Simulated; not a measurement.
**Vacancy hop by nudged elastic band: Ta$_{2}$C**

input.yaml:

```yaml
crystal:
  lattice:
    - [6.16878402, 1.16e-06, 0.0]
    - [-3.084392, 5.34232367, 0.0]
    - [0.0, 0.0, 9.824292]
  atoms:
    - { symbol: Ta, position: [0.16236644, 0.32594023, 0.12361609] }
    - { symbol: Ta, position: [0.33244094, 0.16179037, 0.37587432] }
    - { symbol: C, position: [-0.00417768, -0.00834117, 0.00260589] }
    - { symbol: Ta, position: [0.16647318, 0.33325715, 0.62963443] }
    - { symbol: Ta, position: [0.33042874, 0.16990665, 0.87226167] }
    - { symbol: C, position: [0.0003605, -0.00076209, 0.50199119] }
    - { symbol: Ta, position: [0.17178831, 0.83979933, 0.1284267] }
    - { symbol: Ta, position: [0.33442483, 0.66609293, 0.37420278] }
    - { symbol: C, position: [-0.00298737, 0.49611925, -0.0027718] }
    - { symbol: Ta, position: [0.17228224, 0.8315524, 0.62720494] }
    - { symbol: Ta, position: [0.33679713, 0.66489818, 0.87220636] }
    - { symbol: C, position: [0.0068039, 0.50030695, 0.49966014] }
    - { symbol: Ta, position: [0.666634, 0.33456814, 0.12681877] }
    - { symbol: Ta, position: [0.83573168, 0.17279529, 0.37801133] }
    - { symbol: C, position: [0.49777604, -0.00404474, 0.00216916] }
    - { symbol: Ta, position: [0.65846121, 0.3214357, 0.62648604] }
    - { symbol: C, position: [0.49623458, -0.00133074, 0.49996264] }
    - { symbol: Ta, position: [0.66941782, 0.84122036, 0.12360894] }
    - { symbol: Ta, position: [0.83973646, 0.67394937, 0.37445491] }
    - { symbol: C, position: [0.49701372, 0.49150653, 0.00041399] }
    - { symbol: Ta, position: [0.66621231, 0.83259579, 0.62554615] }
    - { symbol: Ta, position: [0.83451144, 0.66234701, 0.87126534] }
    - { symbol: C, position: [0.49466164, 0.48960249, 0.49874779] }
kpoints:
  mp_grid: { grid: [3, 3, 2] }
magnetization:
  spin_polarized: false
scf:
  occupations: { method: cold, width: 0.15 }
hamiltonian:
  pseudopotentials: { kind: paw }
  xc: pbe
basis:
  ecutwfc: 420
neb:
  images: 5
  relax_end_points: true
  climbing: true
  f_tol: 0.1
  max_iterations: 40
  order_check: false
  final_atoms:
    - { symbol: Ta, position: [0.16236644, 0.32594023, 0.12361609] }
    - { symbol: Ta, position: [0.33244094, 0.16179037, 0.37587432] }
    - { symbol: C, position: [-0.00417768, -0.00834117, 0.00260589] }
    - { symbol: Ta, position: [-0.17293823, 0.16370109, 0.87473812] }
    - { symbol: Ta, position: [0.33042874, 0.16990665, 0.87226167] }
    - { symbol: C, position: [0.0003605, -0.00076209, 0.50199119] }
    - { symbol: Ta, position: [0.17178831, 0.83979933, 0.1284267] }
    - { symbol: Ta, position: [0.33442483, 0.66609293, 0.37420278] }
    - { symbol: C, position: [-0.00298737, 0.49611925, -0.0027718] }
    - { symbol: Ta, position: [0.17228224, 0.8315524, 0.62720494] }
    - { symbol: Ta, position: [0.33679713, 0.66489818, 0.87220636] }
    - { symbol: C, position: [0.0068039, 0.50030695, 0.49966014] }
    - { symbol: Ta, position: [0.666634, 0.33456814, 0.12681877] }
    - { symbol: Ta, position: [0.83573168, 0.17279529, 0.37801133] }
    - { symbol: C, position: [0.49777604, -0.00404474, 0.00216916] }
    - { symbol: Ta, position: [0.65846121, 0.3214357, 0.62648604] }
    - { symbol: C, position: [0.49623458, -0.00133074, 0.49996264] }
    - { symbol: Ta, position: [0.66941782, 0.84122036, 0.12360894] }
    - { symbol: Ta, position: [0.83973646, 0.67394937, 0.37445491] }
    - { symbol: C, position: [0.49701372, 0.49150653, 0.00041399] }
    - { symbol: Ta, position: [0.66621231, 0.83259579, 0.62554615] }
    - { symbol: Ta, position: [0.83451144, 0.66234701, 0.87126534] }
    - { symbol: C, position: [0.49466164, 0.48960249, 0.49874779] }
```

Run with:

```bash
dft run input.yaml --threads 4 --pin off --max-ram 8192MiB --backend cpu --events-out ev --progress --plain --runs-dir out
```

Origin of the cell: a database entry, scaled a little.

The cell is 2×2×2 cells of Ta2C with one Ta taken out; atom 4 (Ta) hops into the empty site, 3.01 Å away before the end points are relaxed. All atoms were shaken by about 0.02 Å first.

Output (shortened):

```
SCF iter   1: F=—  HF=-151000.421131 eV  Δρ=9.31e-3  dr2=3.86e-1
SCF iter   2: F=—  HF=-151000.364629 eV  S|Δr|=    0.00e0  Δρ=4.72e-3  dr2=8.60e-2
SCF iter   3: F=—  HF=-151000.350454 eV  S|Δr|=    0.00e0  Δρ=8.18e-4  dr2=2.08e-3
[… 2 lines left out …]
SCF iter   6: F=—  HF=-151000.350565 eV  S|Δr|=    0.00e0  Δρ=1.28e-5  dr2=1.20e-6
SCF iter   7: F=—  HF=-151000.350566 eV  S|Δr|=    0.00e0  Δρ=4.37e-6  dr2=1.56e-7
SCF iter   8: F=-151000.350566 eV  HF=-151000.350566 eV  S|Δr|=    0.00e0  Δρ=1.43e-6  dr2=1.82e-8
NEB iter   1: max|band force component| = 2.261e0 eV/Å  barrier→ = 3.9539 eV  barrier← = 3.9540 eV  Δτ_max = 0.2000 Å  (67 SCF iters)
NEB iter   2: max|band force component| = 9.329e-1 eV/Å  barrier→ = 3.1194 eV  barrier← = 3.1194 eV  Δτ_max = 0.0673 Å  (47 SCF iters)
NEB iter   3: max|band force component| = 2.767e-1 eV/Å  barrier→ = 2.8729 eV  barrier← = 2.8730 eV  CI = image 3  Δτ_max = 0.0278 Å  (39 SCF iters)
NEB iter   4: max|band force component| = 1.292e-1 eV/Å  barrier→ = 2.8486 eV  barrier← = 2.8487 eV  CI = image 3  Δτ_max = 0.0110 Å  (34 SCF iters)
NEB iter   5: max|band force component| = 4.226e-2 eV/Å  barrier→ = 2.8429 eV  barrier← = 2.8429 eV  CI = image 3  Δτ_max = 0.0000 Å  (32 SCF iters)
--- NEB band (7 images, 5 band iterations, 219 SCF iterations, 52 more in tests of the images' electronic states and relaxations of end points) ---
  forward barrier  = 2.842877 eV
  backward barrier = 2.842949 eV
  lagrangian_above_aufbau_ev (what the smearing adds, to first order; not taken off the barriers): saddle image +0.000193 eV, end points -0.006122 and -0.006004 eV
  climbing image's point = of an order that was not read
  energies are F+E_penalty+E_count in eV, relative to image 0
  image     s (Å)  Δ vs image 0  max|band force component| (eV/Å)
      0    0.0000      0.000000                                 —
      1    0.5514      0.703642                          3.603e-2
      2    1.1032      2.320134                          4.163e-2
  *   3    1.6553      2.842877                          4.101e-2
      4    2.2078      2.319549                          4.226e-2
      5    2.7601      0.701433                          3.613e-2
      6    3.3119     -0.000072                                 —
```

The converged band:

```tsv
image	path over all atoms (Å)	ΔF (eV)	Ta x	y	z (Å)
0	0.00	0.000	-0.02	1.76	6.18
1	0.55	0.704	-0.28	1.61	6.45
2	1.10	2.320	-0.57	1.44	6.87
3	1.66	2.843	-0.77	1.33	7.37
4	2.21	2.320	-0.97	1.21	7.87
5	2.76	0.701	-1.26	1.04	8.29
6	3.31	0.000	-1.51	0.90	8.56
```

Highest image (3), forces in eV/Å:

```xyz
23
Lattice="6.169 0.000 0.000 -3.084 5.342 0.000 0.000 0.000 9.824" Properties=species:S:1:pos:R:3:forces:R:3 pbc="T T T" image=3
Ta    0.022    1.782    1.170    0.033    0.019   -0.013
Ta    1.466    0.860    3.662    0.003   -0.006    0.026
C     0.054    0.042   -0.074    0.009   -0.017   -0.026
Ta   -0.767    1.326    7.370   -0.001    0.000    0.000
Ta    1.710    0.897    8.629   -0.016   -0.008    0.007
C    -0.066   -0.027    4.990    0.010   -0.016    0.026
Ta   -1.518    4.455    1.293    0.031    0.018    0.002
Ta   -0.055    3.494    3.662   -0.004    0.005    0.026
C    -1.469    2.680   -0.074   -0.010    0.016   -0.026
Ta   -1.619    4.397    6.173    0.003    0.002    0.041
Ta    0.099    3.687    8.629   -0.015   -0.009    0.007
C    -1.589    2.610    4.990   -0.009    0.017    0.026
Ta    3.168    1.793    1.254   -0.002    0.006   -0.026
Ta    4.612    0.871    3.747   -0.034   -0.019    0.013
C     3.130    0.015    0.077    0.004    0.002   -0.014
Ta    2.924    1.756    6.112    0.016    0.008   -0.007
C     3.010   -0.054    4.910   -0.007   -0.004    0.006
Ta    1.604    4.502    1.254    0.004   -0.005   -0.027
Ta    3.067    3.540    3.623   -0.030   -0.018   -0.001
C     1.623    2.707    0.006    0.007    0.004   -0.006
Ta    1.450    4.309    6.112    0.015    0.009   -0.007
Ta    3.168    3.599    8.567   -0.002   -0.002   -0.041
C     1.503    2.638    4.839   -0.004   -0.003    0.014
```

Barrier of this path: 2.84 eV forwards, 2.84 eV backwards, after 5 band iterations.

Caveats: no moments, though an odd count or open d shells may carry them; no spin-orbit coupling, though heavy elements are present; the k mesh is coarse if the cell is a metal; a small cell with a neutral vacancy and no spin, whose shape can make like sites unlike; the cell is held at a rescaled volume, and strain moves barriers; the hop was drawn among near neighbours and need not be the easiest path; few images and a loose tolerance, and neither the top nor the ends were tested for their order.

The run took 12 min on 4 threads of Arm Neoverse V2, with other jobs on the host, peak memory 2.8 GiB, from the program's own first density.
